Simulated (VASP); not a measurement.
**TaC under changes of volume**

One of the cells (11.205 Å³/atom); the others are scaled copies at fixed shape and fractional positions:

```xyz
2
Lattice="0.0000 2.2377 2.2377 2.2377 0.0000 2.2377 2.2377 2.2377 0.0000" Properties=species:S:1:pos:R:3 pbc="T T T"
Ta    0.0000    0.0000    0.0000
C     2.2377    2.2377    2.2377
```

| Quantity | Value |
| --- | --- |
| Program | VASP 6.6.1 |
| Functional | PBE |
| Potentials or basis | VASP PAW PBE potentials, release 64 (Ta_pv, C) |
| Cutoff | 520 eV |
| k mesh | 10 × 10 × 10 |
| Occupations | fermi-dirac, width 0.05 eV |
| Spin | no spin polarisation |

| volume (Å³/atom) | energy over the lowest point (meV/atom) | pressure (GPa) |
| --- | --- | --- |
| 10.326 | 84.63 | 32.3 |
| 10.546 | 46.62 | 23.1 |
| 10.766 | 20.61 | 14.8 |
| 11.205 | 0.00 | 0.6 |
| 11.425 | ? | ? |
| 11.645 | 14.74 | -11.0 |

Question: What does the run at 11.425 Å³/atom give?

Answer: Energy over the lowest point 3.39 meV/atom; pressure -5.5 GPa.

Worked out: A Birch-Murnaghan fit of order 3 (a polynomial in V^(-2/3)) to the other rows has its minimum at 11.23 Å³/atom with B0 = V·E''(V) = 325 GPa and B' = 4.2. It gives 3.38 meV/atom at 11.425 Å³/atom, against the run's 3.39, and -dE/dV = -5.5 GPa, against -5.5.

Energies are extrapolated to zero smearing.

Run times: 5 timed runs behind this (PBE equation of state; inputs of 2 atoms) took 7.7 to 10 s of wall time each (median 8.5 s), on one MPI rank of Intel Xeon Platinum 8488C (Sapphire Rapids). Launch command: `mpirun -np 1 vasp_std > vasp.out`. The hosts were shared, so the times are rough.
